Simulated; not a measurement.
# Si under changes of volume

One of the cells (20.165 Å³/atom); the others are scaled copies at fixed shape and fractional positions:

```
Si
1.0
     0.00000    2.72185    2.72185
     2.72185    0.00000    2.72185
     2.72185    2.72185    0.00000
Si
2
Direct
  0.50000 0.50000 0.50000
  0.75000 0.75000 0.75000
```

```yaml
Program: an electronic-structure code
Functional: PBEsol0
Potentials_or_basis: built-in PAW
Cutoff: "420 eV (not typed: the program's choice for these potentials)"
k_mesh: 4 × 4 × 4
Occupations: fermi-dirac, width 0.05 eV
Spin: no spin polarisation
```

```csv
volume (Å³/atom),energy over the lowest point (meV/atom),pressure (GPa),gap on the mesh (eV)
18.955,17.10,5.9,1.80
19.358,5.51,3.4,1.84
19.761,0.01,1.1,1.88
20.165,0.00,-1.0,1.92
20.568,4.96,-2.9,1.96
20.971,14.41,-4.6,1.99
21.375,?,?,?
```

Problem. What does the run at 21.375 Å³/atom give?

Solution. Energy over the lowest point 27.87 meV/atom; pressure -6.1 GPa; gap on the mesh 2.02 eV.

Worked out: A Birch-Murnaghan fit of order 3 (a polynomial in V^(-2/3)) to the other rows has its minimum at 19.96 Å³/atom with B0 = V·E''(V) = 103 GPa and B' = 4.0. It gives 27.95 meV/atom at 21.375 Å³/atom, against the run's 27.87, and -dE/dV = -6.1 GPa, against -6.1. A straight line through the other rows of the gap, of slope 1.91 eV per unit of ln V, extrapolates to 2.03 eV, against the run's 2.02.

Energies are extrapolated to zero smearing.

Caveats: all runs use coarse meshes; the PAW data sets come from PBE, with cores solved anew for the run's functional, which leaves a small shift of forces and pressure; the thresholds are loose for stress.

A mesh can miss the band edges.

Run times: 7 timed runs behind this (PBEsol0 single point; inputs of 2 atoms) needed 4.3 to 5.2 s of wall time each (median 4.5 s), on 2 threads of Intel Xeon Platinum 8259CL (Skylake/Cascade Lake). Launch command: `dft run input.yaml --threads 2 --pin off --max-ram 5632MiB --backend cpu --events-out ev --progress --plain --runs-dir out`. The hosts were shared, and the program was a development build.
